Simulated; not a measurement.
Runs of the program on MnBr2. It takes space group P-3m1 (No. 164, trigonal). The conventional cell has a = 3.820 Å, b = 3.820 Å, c = 6.190 Å, α = 90.00°, β = 90.00°, γ = 120.00°. Around Br (site symmetry 3m) lie 3 Mn at 2.69 Å. Mn (site symmetry -3m) has 6 Br at 2.69 Å as nearest neighbours.

```tsv
task	level	cutoff (eV)	basis error allowed	gap on the mesh (eV)	pressure (GPa)	moment (μB)	V0 of scaled cells (Å³/atom)	B0 (GPa)	largest force (eV/Å)
band structure	r2SCAN	216	0.002 eV/atom	2.53	(c)	5.00	-	-	0.24
band structure	PBEsol	216	0.002 eV/atom	1.36	-1.4	5.00	-	-	0.40
band structure	LDA	216	0.002 eV/atom	1.10	-3.5	5.00	-	-	(b)
equation of state	PBEsol	-	0.001 eV/atom	-	-	-	25.25	(a)	-
equation of state	r2SCAN	-	0.002 eV/atom	-	-	-	26.39	46	-
single point	PBEsol	235	0.001 eV/atom	1.36	-1.4	5.00	-	-	0.40
```

Alike in all rows: potentials or basis all-electron LAPW, scalar-relativistic; spin collinear, ferromagnetic start; cell as given; k mesh 8 × 8 × 5; smearing fermi-dirac 0.05 eV.

Task: Estimate the missing entries.

Result: (a) 47; (b) 0.55; (c) 0.6.

Caveats: the cell's inner coordinates are idealised or old, which leaves forces on the atoms; this functional lacks dispersion, which binds the layers, so the pressure and a relaxed spacing across them are unreliable (some runs); the cell was scaled at fixed shape and fractional positions, which overstates the stiffness of a crystal with free parameters, most of all of layers and chains (some runs); an odd mesh through Γ misses points on the zone boundary, where band edges often lie (some runs).

A k mesh can miss the band edges, and the runs leave out spin-orbit coupling on Br.

Not every run made on this cell is shown here.

Wall-clock times with 3 atoms in the input: PBEsol single point, 13 s; LDA band structure, 21 s; PBEsol band structure, 25 s; r2SCAN band structure, 34 s; PBEsol equation of state, 97 s; r2SCAN equation of state, 2.3 min. They ran on 4 threads of various AMD EPYC and Arm Neoverse processors. Each time covers all that its run computed. The hosts were shared, and the program was a development build.
